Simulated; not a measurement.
# CuO (Tenorite) (Cc): further runs

Runs on CuO (Tenorite). Level: LDA. Tasks: single point, equation of state.

Everything below comes from runs of the program. Logs are shortened: lines on timing, memory, paths and dates and some standing lists are left out, and cuts for length are marked.

## 1. The structure

It takes space group Cc (No. 9, monoclinic). The conventional cell has a = 4.689 Å, b = 3.427 Å, c = 5.132 Å, α = 90.00°, β = 99.65°, γ = 90.00°. Around Cu (site symmetry 1) lie 4 O at 1.91 to 2.02 Å. O (site symmetry 1) is surrounded by 4 Cu at 1.91 to 2.02 Å.

## 2. Single point, LDA, 9.55 Å³/atom (volume scaled by 0.94)

input.yaml reads:

```yaml
crystal:
  lattice:
    - [2.2967865698, -1.6784228387, 0.0]
    - [2.2967865698, 1.6784228387, 0.0]
    - [-0.8429870921, 0.0, 4.9561536082]
  atoms:
    - { symbol: Cu, position: [0.4968, 0.0032, 0.5] }
    - { symbol: Cu, position: [0.0032, 0.4968, 0.0] }
    - { symbol: O, position: [0.4056, 0.5714, 0.7537] }
    - { symbol: O, position: [0.5714, 0.4056, 0.2537] }
hamiltonian:
  xc: lda
  pseudopotentials: { kind: paw }
kpoints:
  mp_grid: { grid: [10, 10, 5] }
scf:
  occupations: { method: fermi_dirac, width: 0.05 }
output:
  forces: true
  stress: true
  eigenvalues: true
```

Potentials or basis: built-in PAW.

Run with:

```bash
$ dft run input.yaml --threads 2 --pin off --max-ram 5632MiB --backend cpu --events-out ev --progress --plain --runs-dir out
```

The log of the run:

```text
Warning: RAYON_NUM_THREADS=2 ignored (pool sized by the plan → 2); use --threads N
Engine: dft, x86_64-unknown-linux-gnu
Pseudopotentials: kind: paw
Pseudopotential: Cu, paw, valence charge 19, recommended cutoff 420 eV (normal), Cu.paw
Pseudopotential: O, paw, valence charge 6, recommended cutoff 420 eV (normal), O.paw
Functional definition: SPW92
  exchange = slater_x
  correlation = pw_c
Crystal: 4 atoms, lattice volume = 38.212 Å³
Basis set: ecut = 420 eV, 759 PW (Γ)
Bands: 30, of which v1, the nominal top of the filled ones, is band 25 counted from 1 (24 counted from 0)
Symmetry: 2 space group operations
Space group: Cc (ITA 9), of the structure as read, at distance tolerance 3.4e-5 Å
k-points: 141 of 500 (time reversal used)
Non-local potential: Cu, projectors of the file, l = 0: 3, l = 1: 2, l = 2: 3, l = 3: 1
Non-local potential: O, projectors of the file, l = 0: 2, l = 1: 2, l = 2: 1
PAW form: soft (Blöchl's): semilocal exchange-correlation on the pseudo side does not see the compensation charge
PAW frozen core: Cu, regenerated for the run's functional, and the local potential with it (the file was generated under x = pbe(κ = 0.804, μ = 0.2195149727645171), c = pbe(β = 0.06672455060314922))
PAW frozen core: O, regenerated for the run's functional, and the local potential with it (the file was generated under x = pbe(κ = 0.804, μ = 0.2195149727645171), c = pbe(β = 0.06672455060314922))
PAW one-centre angular grid: Cu, 590 points (default); XC on 64 Gauss nodes
PAW one-centre angular grid: O, 110 points (default); XC on 64 Gauss nodes
Initial density: superposition of atomic densities (neutral atoms: chi_scale 0, normalization atom), corrected by the library's trained network
Initial wavefunctions: pseudopotential atomic-orbital guess
Functional: x = slater, c = lda
SCF iter   1: F=—  HF=-14219.197233 eV  |F-HF|=—  |Δ(HF+E_count)|=         —  Δρ=2.33e-2  dr2=1.28e-1  ethr=1.77e-3  ⟨swp⟩=5.8  Hψ=14725  notcnv=0
preconditioner: auto → Kerker (q_TF=auto, 2.853 Å⁻¹)  [metal: Δε(μ)=0.027 eV  Ē_g=11.530 eV  σ=0.050 eV  W_gap=0.14  n_scr=20 (ndim 8)  ℏωp=35.0 eV  f_vac=0.000  D(μ)=2.16/eV (n_scr^D=20)]
SCF iter   2: F=—  HF=-14219.160798 eV  |F-HF|=—  |Δ(HF+E_count)|=   3.64e-2  Δρ=8.80e-3  dr2=2.67e-2  ethr=2.55e-4  ⟨swp⟩=2.1  Hψ=7647  notcnv=0
SCF iter   3: F=—  HF=-14219.154587 eV  |F-HF|=—  |Δ(HF+E_count)|=   6.21e-3  Δρ=3.71e-3  dr2=4.18e-3  ethr=5.33e-5  ⟨swp⟩=2.7  Hψ=6913  notcnv=0
SCF iter   4: F=—  HF=-14219.153391 eV  |F-HF|=—  |Δ(HF+E_count)|=   1.20e-3  Δρ=1.04e-3  dr2=2.83e-4  ethr=8.37e-6  ⟨swp⟩=2.6  Hψ=6409  notcnv=0
SCF iter   5: F=—  HF=-14219.153333 eV  |F-HF|=—  |Δ(HF+E_count)|=   5.81e-5  Δρ=2.38e-4  dr2=2.11e-5  ethr=5.66e-7  ⟨swp⟩=2.2  Hψ=6654  notcnv=0
SCF iter   6: F=—  HF=-14219.153331 eV  |F-HF|=—  |Δ(HF+E_count)|=   2.30e-6  Δρ=4.53e-5  dr2=6.29e-7  ethr=4.21e-8  ⟨swp⟩=2.4  Hψ=6477  notcnv=0
SCF iter   7: F=—  HF=-14219.153331 eV  |F-HF|=—  |Δ(HF+E_count)|=   9.82e-8  Δρ=2.53e-5  dr2=2.37e-7  ethr=2.00e-10  ⟨swp⟩=5.0  Hψ=17922  notcnv=0
SCF iter   8: F=-14219.153331 eV  HF=-14219.153331 eV  |F-HF|=1.78e-8  |Δ(HF+E_count)|=   6.30e-8  Δρ=6.12e-6  dr2=1.29e-8  ethr=2.00e-10  ⟨swp⟩=4.0  Hψ=15267  notcnv=0
SCF 1 converged in 8 iterations: F = -14219.153331 eV  dr2 = 1.29e-8
SCF converged after 8 iterations
Free energy (F): -14219.153331 eV
Harris-Foulkes:  -14219.153331 eV  (|F-HF|=1.78e-8)
Internal energy: -14219.135066 eV  (E = F + TS)
E sigma→0 (E₀):  -14219.144198 eV
Entropy (-TS):   -0.018265 eV (-4.566 meV/atom)
Fermi energy:    13.007933 eV
--- Per-component energies (eV) ---
  E_band       = -820.535997
  E_kinetic    = 944.841234
  E_local      = -9447.843011  (includes V_loc(G=0)·N_el)
  E_nonlocal   = 890.050216
  E_hartree    = 4088.946904
  E_xc         = -321.792813
  E_vxc        = -415.736249  (∫ρ·V_xc dr)
  E_paw        = -3476.790890  (= ΣΔE_a)
  E_vpaw       = -969.755039  (= ΣTr[D̂ρ^β])
  E_aug_tail   = 0.005286  (compensation charges beyond the density's cutoff)
  E_ewald      = -6897.645155
  E_core_change = 1.093163  (= ΣΔE_core)
  E_smearing   = -0.018265  (= −TS)
  E_closure    = -0.000000  (closes the sum)
  Σ components = -14219.153331   (vs F -14219.153331, Δ=0.00e0)
--- Forces (eV/Å), atoms counted from 1 ---
  atom   1  Cu    -0.70842014    -0.39735023     0.27587011
  atom   2  Cu    -0.70842014     0.39735023     0.27587011
  atom   3  O      0.70842153    -0.32439349    -0.27587129
  atom   4  O      0.70842153     0.32439349    -0.27587129
  max |Σ_I F_I| component: 2.78e-6 eV/Å
--- Stress (GPa, compression-positive) ---
        1.584716      -0.000000      -2.011864
       -0.000000       3.125882      -0.000000
       -2.011880      -0.000000       1.380459
  P = ⅓ Tr σ = 2.0304 GPa (20.304 kbar)
--- Band table (eV; the first three rows and the last of 141) ---
  k-point 0: bands = ["-98.9344", "-98.9335", "-56.9155", "-56.9150", "-56.8828", "-56.8699", "-56.4653", "-56.4646", "-7.2710", "-5.6937", "4.1394", "6.9293", "7.3187", "9.2751", "9.3938", "9.4721", "9.6409", "9.9889", "10.0740", "10.2527", "10.4771", "10.6076", "10.6943", "11.2473", "13.2387", "13.9843", "14.9311", "19.0038", "21.3948", "26.3791"]
  k-point 1: bands = ["-98.9344", "-98.9335", "-56.9154", "-56.9150", "-56.8815", "-56.8711", "-56.4652", "-56.4647", "-7.1470", "-5.8808", "4.5578", "7.0217", "7.3432", "8.6235", "9.0352", "9.1230", "9.7576", "9.9183", "10.2677", "10.3253", "10.5472", "10.7521", "11.0125", "11.1349", "13.1882", "13.8214", "15.4589", "18.5397", "22.1575", "26.4161"]
  k-point 2: bands = ["-98.9341", "-98.9338", "-56.9153", "-56.9151", "-56.8783", "-56.8744", "-56.4651", "-56.4648", "-6.8018", "-6.3239", "5.6635", "7.0445", "7.2608", "7.5558", "8.5919", "8.6351", "9.9288", "10.0192", "10.3685", "10.4216", "10.5112", "10.7381", "11.2817", "11.4144", "13.1391", "13.4275", "16.5485", "17.6354", "23.8169", "25.7219"]
  k-point 140: bands = ["-98.9321", "-98.9319", "-56.9343", "-56.9326", "-56.8759", "-56.8735", "-56.4767", "-56.4754", "-5.6132", "-5.4997", "5.5491", "6.0935", "6.8088", "6.8935", "7.3579", "7.7673", "9.8824", "10.2132", "10.5777", "10.6032", "11.1273", "11.1438", "11.5753", "11.6922", "12.2897", "12.9778", "17.4523", "18.6793", "21.7920", "22.5710"]
```

It took 13 s on 2 threads of Intel Xeon at 2.50GHz (Skylake/Cascade Lake), shared host; peak memory 0.41 GiB.

Results:

```
Free energy            : -14219.1533 eV
Pressure               : 2.0 GPa
Largest force          : 0.858 eV/Å
Band gap on the k mesh : none (metal or under the smearing width)
```

Caveat: the pressure holds a Pulay correction of +1.0 GPa for the finite cutoff; the run has no spin polarisation; semilocal functionals often make such compounds metallic where correlation or magnetic order opens a gap, which also shifts bond lengths; the PAW data sets come from PBE, with cores solved anew for the run's functional, which leaves a small shift of forces and pressure.

## 3. Single point, LDA, 9.76 Å³/atom (volume scaled by 0.96)

Changes to input.yaml since step 2:

```diff
@@ -2,5 +2,5 @@
   lattice:
-    - [2.2967865698, -1.6784228387, 0.0]
-    - [2.2967865698, 1.6784228387, 0.0]
-    - [-0.8429870921, 0.0, 4.9561536082]
+    - [2.312961656, -1.6902431073, 0.0]
+    - [2.312961656, 1.6902431073, 0.0]
+    - [-0.8489238166, 0.0, 4.9910572484]
   atoms:
```

Potentials or basis: built-in PAW.

Run with:

```bash
$ dft run input.yaml --threads 2 --pin off --max-ram 5632MiB --backend cpu --events-out ev --progress --plain --runs-dir out
```

Wall time 13 s (2 threads of Intel Xeon at 2.50GHz (Skylake/Cascade Lake), shared host); peak memory 0.4 GiB.

The run converged. Its results:

| Quantity | Value |
| --- | --- |
| Free energy | -14219.1526 eV |
| Pressure | -2.3 GPa |
| Largest force | 0.806 eV/Å |
| Band gap on the k mesh | none (metal or under the smearing width) |

Caveat: the pressure holds a Pulay correction of +1.0 GPa for the finite cutoff; the run has no spin polarisation; semilocal functionals often make such compounds metallic where correlation or magnetic order opens a gap, which also shifts bond lengths; the PAW data sets come from PBE, with cores solved anew for the run's functional, which leaves a small shift of forces and pressure.

## 4. Single point, LDA, 9.96 Å³/atom (volume scaled by 0.98)

Changes to input.yaml since step 3:

```diff
@@ -2,5 +2,5 @@
   lattice:
-    - [2.312961656, -1.6902431073, 0.0]
-    - [2.312961656, 1.6902431073, 0.0]
-    - [-0.8489238166, 0.0, 4.9910572484]
+    - [2.3289136198, -1.7019003246, 0.0]
+    - [2.3289136198, 1.7019003246, 0.0]
+    - [-0.8547786486, 0.0, 5.0254794206]
   atoms:
```

Run with:

```bash
$ dft run input.yaml --threads 2 --pin off --max-ram 5632MiB --backend cpu --events-out ev --progress --plain --runs-dir out
```

Wall time 13 s (2 threads of Intel Xeon at 2.50GHz (Skylake/Cascade Lake), shared host); peak memory 0.41 GiB.

The run converged. Its results:

* Free energy: -14219.1309 eV
* Pressure: -6.1 GPa
* Largest force: 0.794 eV/Å
* Band gap on the k mesh: none (metal or under the smearing width)

Caveat: the pressure holds a Pulay correction of +1.0 GPa for the finite cutoff; the run has no spin polarisation; semilocal functionals often make such compounds metallic where correlation or magnetic order opens a gap, which also shifts bond lengths; the PAW data sets come from PBE, with cores solved anew for the run's functional, which leaves a small shift of forces and pressure.

## 5. Single point, LDA, 10.16 Å³/atom

Changes to input.yaml since step 4:

```diff
@@ -2,5 +2,5 @@
   lattice:
-    - [2.3289136198, -1.7019003246, 0.0]
-    - [2.3289136198, 1.7019003246, 0.0]
-    - [-0.8547786486, 0.0, 5.0254794206]
+    - [2.34465, -1.7134, 0.0]
+    - [2.34465, 1.7134, 0.0]
+    - [-0.8605543552, 0.0, 5.0594363927]
   atoms:
```

Run with:

```bash
$ dft run input.yaml --threads 2 --pin off --max-ram 5632MiB --backend cpu --events-out ev --progress --plain --runs-dir out
```

Wall time 14 s (2 threads of Intel Xeon at 2.50GHz (Skylake/Cascade Lake), shared host); peak memory 0.41 GiB.

Results (log left out):

```yaml
Free_energy: -14219.0909 eV
Pressure: -9.6 GPa
Largest_force: 0.790 eV/Å
Band_gap_on_the_k_mesh: none (metal or under the smearing width)
```

Caveat: the pressure holds a Pulay correction of +0.9 GPa for the finite cutoff; the run has no spin polarisation; semilocal functionals often make such compounds metallic where correlation or magnetic order opens a gap, which also shifts bond lengths; the PAW data sets come from PBE, with cores solved anew for the run's functional, which leaves a small shift of forces and pressure.

## 6. Single point, LDA, 10.37 Å³/atom (volume scaled by 1.02)

Changes to input.yaml since step 5:

```diff
@@ -2,5 +2,5 @@
   lattice:
-    - [2.34465, -1.7134, 0.0]
-    - [2.34465, 1.7134, 0.0]
-    - [-0.8605543552, 0.0, 5.0594363927]
+    - [2.360177936, -1.7247473506, 0.0]
+    - [2.360177936, 1.7247473506, 0.0]
+    - [-0.8662535568, 0.0, 5.0929435705]
   atoms:
```

Potentials or basis: built-in PAW.

Run with:

```bash
$ dft run input.yaml --threads 2 --pin off --max-ram 5632MiB --backend cpu --events-out ev --progress --plain --runs-dir out
```

Wall time 13 s (2 threads of Intel Xeon at 2.50GHz (Skylake/Cascade Lake), shared host); peak memory 0.41 GiB.

It converged, with:

```
Free energy            : -14219.0345 eV
Pressure               : -12.6 GPa
Largest force          : 0.792 eV/Å
Band gap on the k mesh : none (metal or under the smearing width)
```

Caveat: the pressure holds a Pulay correction of +0.9 GPa for the finite cutoff; the run has no spin polarisation; semilocal functionals often make such compounds metallic where correlation or magnetic order opens a gap, which also shifts bond lengths; the PAW data sets come from PBE, with cores solved anew for the run's functional, which leaves a small shift of forces and pressure.

## 7. Single point, LDA, 10.57 Å³/atom (volume scaled by 1.04)

Changes to input.yaml since step 6:

```diff
@@ -2,5 +2,5 @@
   lattice:
-    - [2.360177936, -1.7247473506, 0.0]
-    - [2.360177936, 1.7247473506, 0.0]
-    - [-0.8662535568, 0.0, 5.0929435705]
+    - [2.3755041962, -1.7359473225, 0.0]
+    - [2.3755041962, 1.7359473225, 0.0]
+    - [-0.8718787375, 0.0, 5.1260155593]
   atoms:
```

Run with:

```bash
$ dft run input.yaml --threads 2 --pin off --max-ram 5632MiB --backend cpu --events-out ev --progress --plain --runs-dir out
```

Run time: 14 s. Hardware: 2 threads of Intel Xeon at 2.50GHz (Skylake/Cascade Lake), shared host; peak memory 0.41 GiB.

Results (log left out):

```
Free energy            : -14218.9636 eV
Pressure               : -15.3 GPa
Largest force          : 0.799 eV/Å
Band gap on the k mesh : none (metal or under the smearing width)
```

Caveat: the pressure holds a Pulay correction of +0.9 GPa for the finite cutoff; the run has no spin polarisation; semilocal functionals often make such compounds metallic where correlation or magnetic order opens a gap, which also shifts bond lengths; the PAW data sets come from PBE, with cores solved anew for the run's functional, which leaves a small shift of forces and pressure.

## 8. Single point, LDA, 10.77 Å³/atom (volume scaled by 1.06)

Changes to input.yaml since step 7:

```diff
@@ -2,5 +2,5 @@
   lattice:
-    - [2.3755041962, -1.7359473225, 0.0]
-    - [2.3755041962, 1.7359473225, 0.0]
-    - [-0.8718787375, 0.0, 5.1260155593]
+    - [2.3906352041, -1.7470046099, 0.0]
+    - [2.3906352041, 1.7470046099, 0.0]
+    - [-0.877432255, 0.0, 5.1586662202]
   atoms:
```

Run with:

```bash
$ dft run input.yaml --threads 2 --pin off --max-ram 5632MiB --backend cpu --events-out ev --progress --plain --runs-dir out
```

It took 12 s on 2 threads of Intel Xeon at 2.50GHz (Skylake/Cascade Lake), shared host; peak memory 0.42 GiB.

It converged, with:

* Free energy: -14218.8800 eV
* Pressure: -17.7 GPa
* Largest force: 0.809 eV/Å
* Band gap on the k mesh: none (metal or under the smearing width)

Caveat: the pressure holds a Pulay correction of +0.9 GPa for the finite cutoff; the run has no spin polarisation; semilocal functionals often make such compounds metallic where correlation or magnetic order opens a gap, which also shifts bond lengths; the PAW data sets come from PBE, with cores solved anew for the run's functional, which leaves a small shift of forces and pressure.

## 9. Equation of state, LDA

Potentials or basis: built-in PAW.

This step only gathers the single runs of the series.

What came out:

| Property | Result |
| --- | --- |
| Equilibrium volume | 9.65 Å³/atom |
| Bulk modulus at fixed shape and positions | 208 GPa |
| Pressure derivative of the bulk modulus | 4.8 |

Energy against volume, from the lowest point:
| volume (Å³/atom) | energy (meV/atom) |
| --- | --- |
| 9.553 | 0.00 |
| 9.756 | 0.19 |
| 9.959 | 5.62 |
| 10.163 | 15.61 |
| 10.366 | 29.71 |
| 10.569 | 47.43 |
| 10.772 | 68.33 |

Caveat: the cell was scaled at fixed shape and fractional positions, which overstates the stiffness of a crystal with free parameters, most of all of layers and chains; the run has no spin polarisation.
